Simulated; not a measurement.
CdTeMoO₆: gradients before and after relaxing the atoms

Start: a measured structure from the Crystallography Open Database (COD), taken as it stands.

Space group P-42_1m (No. 113); a = 5.2860, c = 9.0660 Å.

```csv
site,Wyckoff,site symmetry,x,y,z
Cd,2b,-4..,0.5000,0.5000,0.5000
Te,2c,2.mm,0.0000,0.5000,0.2424
Mo,2c,2.mm,0.5000,0.0000,0.1860
O7,4e,..m,0.3197,0.1803,0.0701
O11,4e,..m,0.7179,0.2179,0.2872
O15,4e,..m,0.1910,0.3090,0.3769
```

One atom of each set is listed.

The numbers come from a DFT calculation (PBE, plane waves and PAW, scalar-relativistic, 420 eV cutoff, Γ-centred 4×4×3 k-points, Fermi–Dirac smearing 0.02 eV).

The largest force at the start is 1.2 eV/Å. Relaxing the ions at fixed cell moves them by 0.051 Å at most (atom 3, Te) and 0.037 Å rms.

```tsv
site	moved (Å)	first shell before	first shell after	V_zz before (10²¹ V/m²)	η before
Cd	0.000	4 O at 2.22 Å; also 4 O at 2.70 Å	4 O at 2.23 Å; also 4 O at 2.72 Å	2.23	0.00
Te	0.051	4 O at 1.88–2.15 Å	4 O at 1.91–2.16 Å	-49.1	0.68
Mo	0.036	4 O at 1.71–1.87 Å	4 O at 1.72–1.87 Å	-9.34	0.71
O7	0.041	1 Mo at 1.71 Å	1 Mo at 1.72 Å	-1.27	0.45
O11	0.030	1 Mo at 1.87 Å, 1 Te at 2.15 Å, angle 140°	1 Mo at 1.87 Å, 1 Te at 2.16 Å, angle 139°	6.48	0.61
O15	0.041	1 Te at 1.88 Å, 2 Cd at 2.22 Å	1 Te at 1.91 Å, 2 Cd at 2.23 Å	9.83	0.45
```

**Question.** How do the gradients change?

**Answer.** 

| site | V_zz after | η after | change of V_zz |
| --- | --- | --- | --- |
| Cd | 1.58 | 0.00 | -0.65 |
| Te | -46.0 | 0.66 | +3.03 |
| Mo | -8.82 | 0.82 | +0.52 |
| O7 | -0.92 | 0.13 | +0.35 |
| O11 | 6.55 | 0.63 | +0.07 |
| O15 | 10.18 | 0.41 | +0.35 |

The largest change of V_zz is on Te, from -49.1 to -46.0. In per cent, |V_zz| changes by -29 on Cd, -6 on Te, -6 on Mo, -28 to +4 on O (all sites that start above 0.5). On O7 V_xx and V_yy change places (or their axes turn by over 50°), so the two values of η hide a larger change.

Without spin–orbit coupling the gradients at and beside Te can be off by some per cent, at some sites by more.

Run times: of two timed runs behind this (inputs of 18 atoms), the shorter needed 46 s of wall time and the longer 2 min, on one thread of Arm Neoverse V1. Launch command: `dft run input.yaml --threads 1 --pin off --max-ram 3072MiB --backend cpu --events-out ev --progress --plain --runs-dir out`. The hosts were shared, so the times are rough. The program was a development build.
